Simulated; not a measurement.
**Convergence test, MoP$_{2}$**

The calculation used an electronic-structure code, DFT PBE, scalar-relativistic, plane waves, PAW.

```
Mo P
1.0
     1.58170   -5.59848    0.00000
     1.58170    5.59848    0.00000
     0.00000    0.00000    4.99442
Mo P
2 4
Direct
  0.90647 0.09353 0.49907
  0.09353 0.90647 0.99907
  0.56912 0.43088 0.38023
  0.43088 0.56912 0.88023
  0.29965 0.70035 0.19571
  0.70035 0.29965 0.69571
```

```json
{
 "plane-wave cutoff": "420 eV",
 "occupation rule": "Gaussian smearing, 0.1 eV",
 "spin treatment": "unpolarised"
}
```

The atoms stay fixed while the k-point mesh is varied. ΔE is the energy extrapolated to zero smearing, less that of the reference run (18×18×12). The cell isn't necessarily relaxed at this level. The meshes are Γ-centred. Pressure is positive in compression.

Times are rough; the reference took 2.9 min on 1 thread of Intel(R) Xeon(R) Processor @ 2.70GHz (shared host), peak memory 1.4 GiB.

Problem. Tried: 1×1×1, 2×2×2, 4×4×2, 4×4×4, 6×6×4, 8×8×4, 8×8×6, 10×10×6, 12×12×8, 14×14×8, 16×16×10, 18×18×12. From which k-point mesh on does the energy per atom stay within 100, 10 and 1 meV of the reference?

Solution. 4×4×2 for 100 meV, 4×4×4 for 10 meV, 8×8×4 for 1 meV. The reference itself isn't shown to be converged. At 4×4×4, where the energy is within 10 meV, force components still miss by up to 0.079 eV/Å, where the largest force is 0.323 eV/Å.

```
    mesh  ΔE (meV/atom) P (GPa) largest change of a force component (eV/Å) irreducible points wall time (s)
   1×1×1            895    13.00                                       1.444                   1            1.1
   2×2×2            135     4.15                                       0.206                   6            1.4
   4×4×2           15.0     1.56                                       0.133                  14            3.1
   4×4×4           9.87     1.43                                       0.079                  21              4
   6×6×4           1.94     1.35                                       0.046                  39              7
   8×8×4          -0.75     1.28                                       0.007                  63             11
   8×8×6          -0.03     1.34                                       0.005                  84             16
 10×10×6           0.67     1.33                                       0.025                 124             22
 12×12×8           0.02     1.33                                       0.012                 215             75
 14×14×8          -0.09     1.32                                       0.011                 285             49
16×16×10           0.21     1.33                                       0.005                 438             89
18×18×12           0.00     1.32                                       0.000                 637            170
```